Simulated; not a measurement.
Runs of the program on CaF2. Symmetry: P4/mmm, No. 123, tetragonal system. Conventional cell: a = 3.750 Å, b = 3.750 Å, c = 3.023 Å, α = 90.00°, β = 90.00°, γ = 90.00°. Around Ca (site symmetry 4/mmm) lie 8 F at 2.41 Å. F (site symmetry mmm) has 4 Ca at 2.41 Å and 4 F at 2.65 Å as nearest neighbours. The cell comes from a database or a generator and needn't be the stable form of this composition.

```csv
level,gap on the mesh (eV),pressure (GPa),relaxed volume (Å³/atom)
PBE,5.22,0.0,14.13
revPBE,(a),0.0,14.71
BLYP,5.28,0.0,14.44
RPBE,5.35,0.0,(b)
```

Alike in all rows: task relaxation of cell and atoms; potentials or basis built-in PAW; no spin polarisation; cell relaxed; k mesh 7 × 7 × 9; cutoff (eV) 420; smearing fermi-dirac 0.05 eV.

**Question.** Fill in the values left out.

**Answer.** (a) 5.33; (b) 14.91.

Caveats: odd divisions of the mesh miss points on the zone boundary, where band edges often lie, so the gap on the mesh can be too wide; the plane-wave basis is chosen anew once the cell has moved, so the energies of steps on either side of that aren't comparable; the PAW data sets come from PBE, with cores solved anew for the run's functional, which leaves a small shift of forces and pressure (some runs).

A k mesh can miss the band edges.

Wall times with 3 atoms in the input: PBE cell relaxation, 2.3 s; revPBE cell relaxation, 4 s; BLYP cell relaxation, 4.3 s; RPBE cell relaxation, 4.6 s. They ran on 2 threads of Intel Xeon 6975P-C (Granite Rapids). This isn't a like-for-like benchmark. The hosts were shared, so the times are rough. The program was a development build.
